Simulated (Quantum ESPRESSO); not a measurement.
# YAs (Fm-3m) in Quantum ESPRESSO: reference runs

How does YAs come out in PBE? The cell is run as given and disturbed.

Everything below comes from runs of Quantum ESPRESSO 7.5. Logs are shortened: lines on timing, memory, paths and dates and some standing lists are left out, and cuts for length are marked.

### 1 Starting point

Symmetry: Fm-3m, No. 225, cubic system. The conventional cell has a = 5.810 Å, b = 5.810 Å, c = 5.810 Å, α = 90.00°, β = 90.00°, γ = 90.00°. Y (site symmetry m-3m) has 6 As at 2.90 Å as nearest neighbours. Around As (site symmetry m-3m) lie 6 Y at 2.90 Å.

### 2 Single point, PBE

pw.in reads:

```
&CONTROL
  calculation = 'scf'
  prefix = 'pwscf'
  outdir = './tmp'
  pseudo_dir = './pseudo'
  tprnfor = .true.
  tstress = .true.
  disk_io = 'low'
/
&SYSTEM
  ibrav = 0
  nat = 2
  ntyp = 2
  ecutwfc = 55
  ecutrho = 440
  nbnd = 14
  occupations = 'smearing'
  smearing = 'fd'
  degauss = 0.00367493
/
&ELECTRONS
  conv_thr = 4d-10
  electron_maxstep = 120
  mixing_beta = 0.5
/
ATOMIC_SPECIES
Y     88.9058 Y_pbe_v1.uspp.F.UPF
As    74.9216 As.pbe-n-rrkjus_psl.0.2.UPF
CELL_PARAMETERS angstrom
   0.0000000000    2.9050000000    2.9050000000
   2.9050000000    0.0000000000    2.9050000000
   2.9050000000    2.9050000000    0.0000000000
ATOMIC_POSITIONS crystal
Y      0.5000000000    0.5000000000    0.5000000000
As     0.0000000000    0.0000000000    0.0000000000
K_POINTS automatic
8 8 8 0 0 0
```

pp_density.in reads:

```
&INPUTPP
  prefix = 'pwscf'
  outdir = './tmp'
  filplot = 'density.dat'
  plot_num = 0
/
&PLOT
  nfile = 1
  filepp(1) = 'density.dat'
  iflag = 3
  output_format = 6
  fileout = 'density.cube'
/
```

pp_potential.in reads:

```
&INPUTPP
  prefix = 'pwscf'
  outdir = './tmp'
  filplot = 'potential.dat'
  plot_num = 11
/
&PLOT
  nfile = 1
  filepp(1) = 'potential.dat'
  iflag = 3
  output_format = 6
  fileout = 'potential.cube'
/
```

Potentials or basis: SSSP 1.3 efficiency PBE.

Command:

```bash
$ OMP_NUM_THREADS=1 pw.x -in pw.in > pw.out
$ OMP_NUM_THREADS=1 pp.x -in pp_density.in > pp_density.out
$ OMP_NUM_THREADS=1 pp.x -in pp_potential.in > pp_potential.out
```

pw.out:

```text
This program is part of the open-source Quantum ESPRESSO suite
     for quantum simulation of materials; please cite
         "P. Giannozzi et al., J. Phys.:Condens. Matter 21 395502 (2009);
         "P. Giannozzi et al., J. Phys.:Condens. Matter 29 465901 (2017);
         "P. Giannozzi et al., J. Chem. Phys. 152 154105 (2020);
     in publications or presentations arising from this work. More details at

     Message from routine setup:
     using ibrav=0 with symmetry is DISCOURAGED, use correct ibrav instead

     G-vector sticks info
     --------------------
     sticks:   dense  smooth     PW     G-vecs:    dense   smooth      PW
     Sum        1813     913    271                51445    18149    2975

     Using Slab Decomposition

     bravais-lattice index     =            0
     lattice parameter (alat)  =       7.7635  a.u.
     unit-cell volume          =     330.8758 (a.u.)^3
     number of atoms/cell      =            2
     number of atomic types    =            2
     number of electrons       =        16.00
     number of Kohn-Sham states=           14
     kinetic-energy cutoff     =      55.0000  Ry
     charge density cutoff     =     440.0000  Ry
     scf convergence threshold =      4.0E-10
     mixing beta               =       0.5000
     number of iterations used =            8  plain     mixing
     Exchange-correlation= PBE
                           (   1   4   3   4   0   0   0)

     celldm(1)=   7.763544  celldm(2)=   0.000000  celldm(3)=   0.000000
     celldm(4)=   0.000000  celldm(5)=   0.000000  celldm(6)=   0.000000

     crystal axes: (cart. coord. in units of alat)
               a(1) = (   0.000000   0.707107   0.707107 )
               a(2) = (   0.707107   0.000000   0.707107 )
               a(3) = (   0.707107   0.707107   0.000000 )

     reciprocal axes: (cart. coord. in units 2 pi/alat)
               b(1) = ( -0.707107  0.707107  0.707107 )
               b(2) = (  0.707107 -0.707107  0.707107 )
               b(3) = (  0.707107  0.707107 -0.707107 )

     PseudoPot. # 1 for Y  read from file:
     Y_pbe_v1.uspp.F.UPF
     Pseudo is Ultrasoft + core correction, Zval = 11.0
     Generated by new atomic code, or converted to UPF format
     Using radial grid of  885 points,  6 beta functions with:
                l(1) =   0
                l(2) =   0
                l(3) =   1
                l(4) =   1
                l(5) =   2
                l(6) =   2
     Q(r) pseudized with  6 coefficients,  rinner =    1.200   1.200   1.200
                                                       1.200   1.200

     PseudoPot. # 2 for As read from file:
     As.pbe-n-rrkjus_psl.0.2.UPF
     Pseudo is Ultrasoft + core correction, Zval =  5.0
     Generated using "atomic" code by A. Dal Corso  v.5.0.99 svn rev. 10869
     Using radial grid of 1209 points,  4 beta functions with:
                l(1) =   0
                l(2) =   0
                l(3) =   1
                l(4) =   1
     Q(r) pseudized with 0 coefficients

     atomic species   valence    mass     pseudopotential
     Y                11.00    88.90580     Y ( 1.00)
     As                5.00    74.92160     As( 1.00)

     48 Sym. Ops., with inversion, found

   Cartesian axes

     site n.     atom                  positions (alat units)
         1        Y      tau(   1) = (   0.7071068   0.7071068   0.7071068  )
         2        As     tau(   2) = (   0.0000000   0.0000000   0.0000000  )

     number of k points=    29  Fermi-Dirac smearing, width (Ry)=  0.0037
                       cart. coord. in units 2pi/alat
        k(    1) = (   0.0000000   0.0000000   0.0000000), wk =   0.0039062
        k(    2) = (   0.0883883   0.0883883  -0.0883883), wk =   0.0312500
        k(    3) = (   0.1767767   0.1767767  -0.1767767), wk =   0.0312500
        k(    4) = (   0.2651650   0.2651650  -0.2651650), wk =   0.0312500
        k(    5) = (  -0.3535534  -0.3535534   0.3535534), wk =   0.0156250
        k(    6) = (   0.1767767   0.0000000   0.0000000), wk =   0.0234375
[... 21 lines left out ...]
        k(   28) = (  -0.7071068   0.1767767  -0.0000000), wk =   0.0468750
        k(   29) = (  -0.7071068   0.3535534   0.0000000), wk =   0.0234375

     Dense  grid:    51445 G-vectors     FFT dimensions: (  54,  54,  54)

     Smooth grid:    18149 G-vectors     FFT dimensions: (  40,  40,  40)

     Initial potential from superposition of free atoms

     starting charge      15.9953, renormalised to      16.0000

     negative rho (up, down):  4.367E-02 0.000E+00
     Starting wfcs are   17 randomized atomic wfcs

     Self-consistent Calculation

     iteration #  1     ecut=    55.00 Ry     beta= 0.50
     Davidson diagonalization with overlap
     ethr =  1.00E-02,  avg # of iterations =  3.0

     Threshold (ethr) on eigenvalues was too large:
     Diagonalizing with lowered threshold

     Davidson diagonalization with overlap
     ethr =  5.25E-04,  avg # of iterations =  1.5

     negative rho (up, down):  4.372E-02 0.000E+00

     total energy              =    -105.90827555 Ry
     estimated scf accuracy    <       0.08204125 Ry

     iteration #  2     ecut=    55.00 Ry     beta= 0.50
     Davidson diagonalization with overlap
     ethr =  5.13E-04,  avg # of iterations =  2.0
[... 69 lines left out ...]
     iteration # 10     ecut=    55.00 Ry     beta= 0.50
     Davidson diagonalization with overlap
     ethr =  5.41E-12,  avg # of iterations =  1.8

     negative rho (up, down):  4.364E-02 0.000E+00

     End of self-consistent calculation

          k = 0.0000 0.0000 0.0000 (  2229 PWs)   bands (ev):

   -33.0925 -13.0348 -13.0348 -13.0348  -1.6120   9.8117   9.8117   9.8117
    10.7209  10.7209  10.7209  11.4622  11.4622  12.9781

          k = 0.0884 0.0884-0.0884 (  2265 PWs)   bands (ev):

   -33.0906 -13.0661 -13.0374 -13.0374  -1.4430   8.5110   9.0322   9.0322
    11.0169  11.0169  11.1017  12.4620  12.4620  14.0222
[... 83 lines left out ...]
   -33.0765 -13.1888 -13.1098 -13.0934  -0.6016   6.4690   7.7138   8.3430
     9.7201  12.9248  13.6764  13.7034  14.2571  14.7144

          k = 0.0000-0.5303 0.5303 (  2273 PWs)   bands (ev):

   -33.0763 -13.1705 -13.1469 -13.0832  -0.4516   6.6358   6.7138   7.8934
    10.6706  13.2843  13.6761  13.8130  14.1881  15.8477

          k =-0.7071 0.0000 0.0000 (  2272 PWs)   bands (ev):

   -33.0759 -13.1985 -13.1004 -13.1004  -0.6645   6.5435   8.5962   8.5962
     8.8891  12.4821  13.5245  13.7896  13.7896  14.6437

          k = 0.3536 0.1768 0.0000 (  2282 PWs)   bands (ev):

   -33.0830 -13.1526 -13.0796 -13.0536  -0.7801   6.3325   7.9522   7.9906
    10.7743  12.4014  12.9917  13.0271  14.6732  16.8253

          k =-0.2652-0.4419 0.6187 (  2281 PWs)   bands (ev):
[... 16 lines left out ...]
   -33.0765 -13.1761 -13.1310 -13.0903  -0.4313   6.3844   7.0181   7.5825
    11.1987  12.8296  13.4692  13.8630  14.2684  16.5891

          k = 0.0000-0.3536 0.5303 (  2276 PWs)   bands (ev):

   -33.0771 -13.1734 -13.1375 -13.0782  -0.3826   6.1139   7.0304   7.4752
    12.1532  12.1778  13.3710  13.6631  14.8850  16.8627

          k =-0.7071 0.1768-0.0000 (  2280 PWs)   bands (ev):

   -33.0759 -13.1842 -13.1148 -13.1043  -0.5495   6.6281   7.6121   7.6934
    10.3157  12.9197  13.4285  13.7939  14.0402  15.4241

          k =-0.7071 0.3536 0.0000 (  2268 PWs)   bands (ev):

   -33.0759 -13.1495 -13.1495 -13.1082  -0.4266   6.9431   6.9431   7.0260
    12.0989  12.0989  13.1109  13.7982  13.9896  18.7084

     the Fermi energy is     9.2145 ev

!    total energy              =    -105.92893652 Ry
     estimated scf accuracy    <          5.8E-11 Ry
     smearing contrib. (-TS)   =      -0.00016829 Ry
     internal energy E=F+TS    =    -105.92876823 Ry

     The total energy is F=E-TS. E is the sum of the following terms:
     one-electron contribution =     -16.88598039 Ry
     hartree contribution      =      14.11898938 Ry
     xc contribution           =     -31.27560518 Ry
     ewald contribution        =     -71.88617204 Ry

     convergence has been achieved in  10 iterations

     negative rho (up, down):  4.364E-02 0.000E+00

     Forces acting on atoms (cartesian axes, Ry/au):

     atom    1 type  1   force =    -0.00000000    0.00000000   -0.00000000
     atom    2 type  2   force =     0.00000000    0.00000000   -0.00000000

     Total force =     0.000000     Total SCF correction =     0.000000

     Computing stress (Cartesian axis) and pressure

     negative rho (up, down):  4.364E-02 0.000E+00
          total   stress  (Ry/bohr**3)                   (kbar)     P=        6.11
   0.00004155  -0.00000000  -0.00000000            6.11       -0.00       -0.00
  -0.00000000   0.00004155  -0.00000000           -0.00        6.11       -0.00
  -0.00000000  -0.00000000   0.00004155           -0.00       -0.00        6.11

=------------------------------------------------------------------------------=
   JOB DONE.
=------------------------------------------------------------------------------=
```

Wall time 22 s (1 thread of Arm Neoverse V2, shared host); peak memory 0.24 GiB.

Results:

```yaml
Free_energy: -1441.2366 eV
Pressure: 0.6 GPa
Band_gap_on_the_k_mesh: none (metal or under the smearing width)
```

### 3 Single point, PBE (atoms moved at random, drawn with an rms of 0.05 Å)

Changes to pw.in since step 2:

```diff
@@ -7,3 +7,3 @@
   tstress = .true.
-  disk_io = 'low'
+  disk_io = 'nowf'
 /
@@ -33,4 +33,4 @@
 ATOMIC_POSITIONS crystal
-Y      0.5000000000    0.5000000000    0.5000000000
-As     0.0000000000    0.0000000000    0.0000000000
+Y      0.5047260000    0.5011120000    0.5039600000
+As     0.0089580000    0.0022260000   -0.0017710000
 K_POINTS automatic
```

Potentials or basis: SSSP 1.3 efficiency PBE.

Command:

```bash
$ OMP_NUM_THREADS=1 pw.x -in pw.in > pw.out
```

pw.out:

```text
This program is part of the open-source Quantum ESPRESSO suite
     for quantum simulation of materials; please cite
[... 6 lines left out ...]
     --------------------
     sticks:   dense  smooth     PW     G-vecs:    dense   smooth      PW
     Sum        1813     913    271                51445    18149    2975

     Using Slab Decomposition

     bravais-lattice index     =            0
     lattice parameter (alat)  =       7.7635  a.u.
     unit-cell volume          =     330.8758 (a.u.)^3
     number of atoms/cell      =            2
     number of atomic types    =            2
     number of electrons       =        16.00
     number of Kohn-Sham states=           14
     kinetic-energy cutoff     =      55.0000  Ry
     charge density cutoff     =     440.0000  Ry
     scf convergence threshold =      4.0E-10
     mixing beta               =       0.5000
     number of iterations used =            8  plain     mixing
     Exchange-correlation= PBE
                           (   1   4   3   4   0   0   0)

     celldm(1)=   7.763544  celldm(2)=   0.000000  celldm(3)=   0.000000
     celldm(4)=   0.000000  celldm(5)=   0.000000  celldm(6)=   0.000000

     crystal axes: (cart. coord. in units of alat)
               a(1) = (   0.000000   0.707107   0.707107 )
               a(2) = (   0.707107   0.000000   0.707107 )
               a(3) = (   0.707107   0.707107   0.000000 )

     reciprocal axes: (cart. coord. in units 2 pi/alat)
               b(1) = ( -0.707107  0.707107  0.707107 )
               b(2) = (  0.707107 -0.707107  0.707107 )
               b(3) = (  0.707107  0.707107 -0.707107 )
[... 37 lines left out ...]

     number of k points=   260  Fermi-Dirac smearing, width (Ry)=  0.0037

     Number of k-points >= 100: set verbosity='high' to print them.

     Dense  grid:    51445 G-vectors     FFT dimensions: (  54,  54,  54)

     Smooth grid:    18149 G-vectors     FFT dimensions: (  40,  40,  40)

     Initial potential from superposition of free atoms

     starting charge      15.9953, renormalised to      16.0000

     negative rho (up, down):  4.344E-02 0.000E+00
     Starting wfcs are   17 randomized atomic wfcs

     Self-consistent Calculation

     iteration #  1     ecut=    55.00 Ry     beta= 0.50
     Davidson diagonalization with overlap
     ethr =  1.00E-02,  avg # of iterations =  3.5

     Threshold (ethr) on eigenvalues was too large:
     Diagonalizing with lowered threshold

     Davidson diagonalization with overlap
     ethr =  5.24E-04,  avg # of iterations =  1.5

     negative rho (up, down):  4.349E-02 0.000E+00
[... 67 lines left out ...]
     iteration #  9     ecut=    55.00 Ry     beta= 0.50
     Davidson diagonalization with overlap
     ethr =  2.68E-12,  avg # of iterations =  3.9

     negative rho (up, down):  4.341E-02 0.000E+00

     End of self-consistent calculation

     Number of k-points >= 100: set verbosity='high' to print the bands.

     the Fermi energy is     9.2140 ev

!    total energy              =    -105.92885444 Ry
     estimated scf accuracy    <          1.2E-11 Ry
     smearing contrib. (-TS)   =      -0.00017039 Ry
     internal energy E=F+TS    =    -105.92868406 Ry

     The total energy is F=E-TS. E is the sum of the following terms:
     one-electron contribution =     -16.88790885 Ry
     hartree contribution      =      14.12003808 Ry
     xc contribution           =     -31.27573533 Ry
     ewald contribution        =     -71.88507795 Ry

     convergence has been achieved in   9 iterations

     negative rho (up, down):  4.341E-02 0.000E+00

     Forces acting on atoms (cartesian axes, Ry/au):

     atom    1 type  1   force =    -0.00264608   -0.00085872    0.00306442
     atom    2 type  2   force =     0.00264608    0.00085872   -0.00306442

     Total force =     0.005853     Total SCF correction =     0.000001

     Computing stress (Cartesian axis) and pressure

     negative rho (up, down):  4.341E-02 0.000E+00
          total   stress  (Ry/bohr**3)                   (kbar)     P=        6.24
   0.00004265  -0.00000014   0.00000049            6.27       -0.02        0.07
  -0.00000014   0.00004159   0.00000016           -0.02        6.12        0.02
   0.00000049   0.00000016   0.00004306            0.07        0.02        6.33

=------------------------------------------------------------------------------=
   JOB DONE.
=------------------------------------------------------------------------------=
```

Run time: 2.1 min. Hardware: 1 thread of Arm Neoverse V2, shared host; peak memory 0.34 GiB.

What came out:

```
Free energy            : -1441.2355 eV
Pressure               : 0.6 GPa
Largest force          : 0.106 eV/Å
Band gap on the k mesh : none (metal or under the smearing width)
```

Forces on the atoms (eV/Å):
```
Y   -0.068 -0.022  0.079
As   0.068  0.022 -0.079
```
